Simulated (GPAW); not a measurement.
Runs of GPAW 26.7.0 on Li3Pd2. All rows change the cell; the cell of one of them follows. The cell holds a slab with vacuum, 5 atoms: a = 2.767 Å, b = 2.767 Å, c = 23.298 Å, α = 90.00°, β = 90.00°, γ = 120.00°. 

```tsv
task	level	potentials or basis	maxiter	bias	tip height	symmetry	mixer	other keys	gap on the mesh (eV)	largest force (eV/Å)	work function (eV)
stm	vdW-DF2	GPAW PAW data sets (gpaw-data 1.2.1), pw	150	-0.5	3	point_group=False	-	-	none	(a)	3.80
stm	PBE	GPAW PAW data sets (gpaw-data 1.2.1), other valence, pw	75	-1	4	point_group=False	pulay beta=0.25 nmaxold=5 weight=1.0	several, not listed	none	0.32	3.67
single point	PBE	GPAW PAW data sets (gpaw-data 1.2.1), pw	150	-	-	-	-	-	none	0.32	3.67
single point	TPSS	GPAW PAW data sets (gpaw-data 1.2.1), other valence, pw	150	-	-	-	-	-	none	0.27	3.70
```

Alike in all rows: no spin polarisation; cell the (0 0 1) slab of LiPd, cut from the database cell, not relaxed; k mesh 11 × 11 × 1; cutoff (eV) 600; smearing fermi-dirac 0.05 eV.

Question: Estimate the missing entries.

Answer: (a) 0.29.

Caveats: the PAW data sets were made with another functional, which shifts forces and pressure a little (some runs).

A k mesh can miss the band edges, and the runs leave out spin-orbit coupling on Pd.

A gap of «none» marks a metal or a gap under the smearing width.

The runs don't all hold the same shells in valence.

Timing: 4 timed runs behind this (inputs of 5 atoms) took 44 s to 8.9 min of wall time each, on one thread of Arm Neoverse V2. For example: PBE single point, 44 s; TPSS single point, 2.9 min. This isn't a like-for-like benchmark. The hosts were shared with other jobs.
